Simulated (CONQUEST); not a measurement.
# AlAs (F-43m) in CONQUEST: reference runs

Aim: a first look at AlAs with PBE, on the cell as given and on a disturbed one.

Everything below comes from runs of CONQUEST 1.3. Logs are shortened: lines on timing, memory, paths and dates and some standing lists are left out, and cuts for length are marked.

### Step 1. The crystal as given

It takes space group F-43m (No. 216, cubic). The conventional cell has a = 5.661 Å, b = 5.661 Å, c = 5.661 Å, α = 90.00°, β = 90.00°, γ = 90.00°. Around As (site symmetry -43m) lie 4 Al at 2.45 Å. Al (site symmetry -43m) has 4 As at 2.45 Å as nearest neighbours.

### Step 2. Single point, PBE

Conquest_input reads:

```
IO.Title AlAs
IO.Coordinates coords.dat
IO.FractionalAtomicCoords T
IO.Iprint 2
IO.Iprint_init 1
General.NumberOfSpecies 2
General.PseudopotentialType hamann
AtomMove.TypeOfRun static
AtomMove.FullStress T
Grid.GridCutoff 120
DM.SolutionMethod diagon
Diag.MPMesh T
Diag.GammaCentred T
Diag.MPMeshX 7
Diag.MPMeshY 7
Diag.MPMeshZ 5
Diag.kT 0.00183747
minE.SCTolerance 1e-6
SC.MaxIters 100
IO.AtomChargeOutput T
IO.DumpChargeDensity T
IO.DumpTotPot T
%block ChemicalSpeciesLabel
1 74.920 As
2 26.980 Al
%endblock
```

coords.dat reads:

```
    7.5641769610     0.0000000000     0.0000000000
    0.0000000000     7.5641769610     0.0000000000
    0.0000000000     0.0000000000    10.6973616463
4
  0.0000000000   0.5000000000   0.2500000000 1 T T T
  0.5000000000   0.0000000000   0.7500000000 1 T T T
  0.0000000000   0.0000000000   0.0000000000 2 T T T
  0.5000000000   0.5000000000   0.5000000000 2 T T T
```

Potentials or basis: PseudoDojo NC PBE, DZP, grid cutoff 120 Ha.

The run is started by

```
Conquest
```

The program printed:

```text
Simulation cell dimensions:     7.5642 a0 x     7.5642 a0 x    10.6974 a0

      Atomic coordinates (a0)
         Atom         X         Y         Z  Species
            1    0.0000    3.7821    2.6743        1
            2    3.7821    0.0000    8.0230        1
            3    0.0000    0.0000    0.0000        2
            4    3.7821    3.7821    5.3487        2

         Monkhorst-Pack mesh:   7 x   7 x   5 gamma-centred
        This calculation includes non-local pseudopotentials,
         with a maximum core radius of      8.23709393

    Job title: AlAs
    Job to be run: static calculation

    Ground state search:
      Support functions represented with PAO basis
      1:1 PAO to SF mapping
      Non-spin-polarised electrons
      Solving for the K matrix using diagonalisation
      Using Fermi-Dirac smearing

    Integration grid size:     40 x   40 x   60

    Integration grid spacing:  0.189 a0 x 0.189 a0 x 0.178 a0

    Number of species:  2
    --------------------------------------------------------
    |   #  mass (au)  Charge (e)  SF Rad (a0)  NSF  Label  |
    --------------------------------------------------------
    |   1     74.920      15.000        7.186   18  As     |
    |   2     26.980       3.000        8.510   13  Al     |
    --------------------------------------------------------
          SCF tolerance:                 0.00000100
          SCF iterations:               100

    The functional used will be GGA PBE96

           radial cut-off to be used is taken to be max PAO cut-off radius for this species:    6.962356

           greatest ang. mom. for making density from PAOs:  2

           radial cut-off to be used is taken to be max PAO cut-off radius for this species:    8.237094

           greatest ang. mom. for making density from PAOs:  2
    Minimum blocs/proc is     1500. Maximum blocs/proc is     1500
    set_atom_dens: In set_atomic_density, electrons :      36.000000000000
 matrix_size & matrix_size_padH =           62          62

    Screened ion int: energy:    -165.218312814352 Ha

    new_SC_potl: Starting.  Tolerance:  0.10000E-05

    PulayMixSC: Starting Pulay mixing, A_up =  0.500 A_dn =  0.500
    PulayMixSC: Spin non-polarised calculation.
          Harris-Foulkes Energy            :      -216.821466595718761 Ha
          (TS=0 as O(N) or entropic contribution is negligible)
          DFT Total Energy                 :      -216.803886014869676 Ha
          Total number of electrons        :        36.000000000000590
    PulayMixSC: Pulay iteration     1 residual:              0.24500E-02
          Harris-Foulkes Energy            :      -216.811525475096403 Ha
          (TS=0 as O(N) or entropic contribution is negligible)
          DFT Total Energy                 :      -216.810684941079415 Ha
          Total number of electrons        :        36.000025401513483
    PulayMixSC: Pulay iteration     2 residual:              0.10218E-02
          Harris-Foulkes Energy            :      -216.810834882692006 Ha
          (TS=0 as O(N) or entropic contribution is negligible)
          DFT Total Energy                 :      -216.810823597486632 Ha
          Total number of electrons        :        36.000043773769107
    PulayMixSC: Pulay iteration     3 residual:              0.25404E-03
          Harris-Foulkes Energy            :      -216.810829198967241 Ha
          (TS=0 as O(N) or entropic contribution is negligible)
          DFT Total Energy                 :      -216.810829225386584 Ha
          Total number of electrons        :        36.000050061293841
    PulayMixSC: Pulay iteration     4 residual:              0.42055E-04
          Harris-Foulkes Energy            :      -216.810829370647440 Ha
          (TS=0 as O(N) or entropic contribution is negligible)
          DFT Total Energy                 :      -216.810829356538903 Ha
          Total number of electrons        :        36.000050747105121
    PulayMixSC: Pulay iteration     5 residual:              0.15448E-05
          Harris-Foulkes Energy            :      -216.810829365946518 Ha
          (TS=0 as O(N) or entropic contribution is negligible)
          DFT Total Energy                 :      -216.810829363744489 Ha
          Total number of electrons        :        36.000050713043386
    PulayMixSC: Pulay iteration     6 residual:              0.56542E-06
    PulayMixSC: Reached SCF tolerance of  0.56542E-06 after      6 iterations
      | Number of electrons      =        36.000051
      |* band energy as 2Tr[K.H] =       -35.542210180685849 Ha
      |  screened ion-ion energy =      -165.218312814352288 Ha
      |  Ha correction           =        -0.630508204033730 Ha
      |  XC correction           =       -15.419811452886266 Ha
      |* Harris-Foulkes energy   =      -216.810829365946518 Ha
      |* DFT total energy        =      -216.810829363744489 Ha
      |  estimated accuracy      =        -0.000000002202029 Ha

    force: Forces on atoms (Ha/a0)
    force:  Atom   X              Y              Z
    force:     1  -0.0000000000  -0.0000000000  -0.0000000000
    force:     2  -0.0000000000  -0.0000000000   0.0000000000
    force:     3  -0.0000000000   0.0000000000   0.0000000000
    force:     4  -0.0000000000   0.0000000000   0.0000000000

    force: Maximum force :        0.00000000(Ha/a0) on atom         2 in z direction
    force: Force Residual:        0.00000000 Ha/a0
    force: Total stress:         -3.20267745     0.00000000     0.00000000 GPa
                             0.00000000    -3.20267745     0.00000000
                             0.00000000     0.00000000    -3.04830788
    force: Average pressure:      3.15122092 GPa

    force: Finished force
    get_E_and_F: Change in energy during last step of electronic optimisation:  0.47009E-08

    BIBLIOGRAPHY: Please consider citing the following references in the conquest.bib file

    CONQUEST:         Bowler2002pt, Miyazaki2004, Nakata2020
    Basis:            Bowler2019
    DM:               Bowler:2006xr
    Pseudopotentials: Hamann2013, Bowler2019
    XC functional:    Perdew1996
```

Wall time 40 s (1 thread of Intel Xeon 6975P-C (Granite Rapids), shared host); peak memory 0.77 GiB.

What came out:

```
Free energy            : -5899.7232 eV
Pressure               : 3.2 GPa
Band gap on the k mesh : 1.40 eV
Mulliken charges       : As -0.54; Al +0.54 e
```

Caveat: Mulliken charges move with the basis; the box holds several primitive cells, so bands are folded and the points are those of the box's own zone; an odd mesh through Γ misses points on the zone boundary, where band edges often lie; the basis of atomic orbitals isn't converged, which shifts pressures, moduli and gaps; the run breaks the cell's symmetry a little.

### Step 3. Single point, PBE (atoms moved at random, drawn with an rms of 0.05 Å)

Changes to Conquest_input since step 2:

```diff
@@ -20,4 +20,2 @@
 IO.AtomChargeOutput T
-IO.DumpChargeDensity T
-IO.DumpTotPot T
 %block ChemicalSpeciesLabel
```

coords.dat reads:

```
    7.5641769610     0.0000000000     0.0000000000
    0.0000000000     7.5641769610     0.0000000000
    0.0000000000     0.0000000000    10.6973616463
4
  0.4872125000   0.9977345000   0.7495565000 1 T T T
  0.9872125000   0.4977345000   0.2495565000 1 T T T
  0.4986945000   0.5044495000   0.4926635000 2 T T T
  0.9986945000   0.0044495000   0.9926635000 2 T T T
```

Potentials or basis: PseudoDojo NC PBE, DZP, grid cutoff 120 Ha.

The run is started by

```
Conquest
```

The program printed:

```text
Simulation cell dimensions:     7.5642 a0 x     7.5642 a0 x    10.6974 a0

      Atomic coordinates (a0)
         Atom         X         Y         Z  Species
            1    3.6854    7.5470    8.0183        1
            2    7.4675    3.7650    2.6696        1
            3    3.7722    3.8157    5.2702        2
            4    7.5543    0.0337   10.6189        2

         Monkhorst-Pack mesh:   7 x   7 x   5 gamma-centred
        This calculation includes non-local pseudopotentials,
         with a maximum core radius of      8.23709393

    Job title: AlAs
    Job to be run: static calculation

    Ground state search:
      Support functions represented with PAO basis
      1:1 PAO to SF mapping
      Non-spin-polarised electrons
      Solving for the K matrix using diagonalisation
      Using Fermi-Dirac smearing

    Integration grid size:     40 x   40 x   60

[... 63 lines left out ...]
          DFT Total Energy                 :      -216.809232712134929 Ha
          Total number of electrons        :        36.000051443345086
    PulayMixSC: Pulay iteration     6 residual:              0.54967E-06
    PulayMixSC: Reached SCF tolerance of  0.54967E-06 after      6 iterations
      | Number of electrons      =        36.000051
      |* band energy as 2Tr[K.H] =       -35.544319580597083 Ha
      |  screened ion-ion energy =      -165.212796247452189 Ha
      |  Ha correction           =        -0.632420561312113 Ha
      |  XC correction           =       -15.419709263289606 Ha
      | GS Energy as E-(1/2)TS   =      -216.809232728594651 Ha
      | Free Energy as E-TS      =      -216.809232743042912 Ha
      |* Harris-Foulkes energy   =      -216.809232714146390 Ha
      |* DFT total energy        =      -216.809232712134929 Ha
      |  estimated accuracy      =        -0.000000002011461 Ha

    force: Forces on atoms (Ha/a0)
    force:  Atom   X              Y              Z
    force:     1   0.0097505702   0.0043778642  -0.0078083009
    force:     2   0.0097505702   0.0043778642  -0.0078083009
    force:     3  -0.0097265417  -0.0045355259   0.0077851063
    force:     4  -0.0097265417  -0.0045355259   0.0077851063

    force: Maximum force :        0.00975057(Ha/a0) on atom         2 in x direction
    force: Force Residual:        0.01324752 Ha/a0
    force: Total stress:         -4.63176572     0.05441744     1.54664096 GPa
                             0.05441744    -2.03127499    -0.74315791
                             1.54664096    -0.74315791    -3.22304258
    force: Average pressure:      3.29536109 GPa

    force: Finished force
    get_E_and_F: Change in energy during last step of electronic optimisation:  0.49910E-08

    BIBLIOGRAPHY: Please consider citing the following references in the conquest.bib file

    CONQUEST:         Bowler2002pt, Miyazaki2004, Nakata2020
    Basis:            Bowler2019
    DM:               Bowler:2006xr
    Pseudopotentials: Hamann2013, Bowler2019
    XC functional:    Perdew1996
```

Wall time 38 s (1 thread of Intel Xeon 6975P-C (Granite Rapids), shared host); peak memory 0.77 GiB.

Results:

- Free energy: -5899.6798 eV
- Pressure: 3.3 GPa
- Largest force: 0.682 eV/Å
- Band gap on the k mesh: 1.22 eV
- Mulliken charges: As -0.53; Al +0.53 e

Forces on the atoms (eV/Å):
```
As   0.501  0.225 -0.402
As   0.501  0.225 -0.402
Al  -0.500 -0.233  0.400
Al  -0.500 -0.233  0.400
```

Levels at points of the mesh, in eV from the valence-band top:
```
           k point  band 14  band 15  band 16  band 17  band 18  band 19  band 20  band 21  band 22  band 23
(0.00, 0.00, 0.00)    -2.44    -2.33    -0.37    -0.12     0.00     1.22     1.97     2.12     4.09     4.14
```

Caveat: Mulliken charges move with the basis; the box holds several primitive cells, so bands are folded and the points are those of the box's own zone; an odd mesh through Γ misses points on the zone boundary, where band edges often lie; the basis of atomic orbitals isn't converged, which shifts pressures, moduli and gaps.

### Step 4. Comparison with measurements

Step 2. The gap isn't set beside the deposited one, since this odd mesh misses points on the zone boundary.
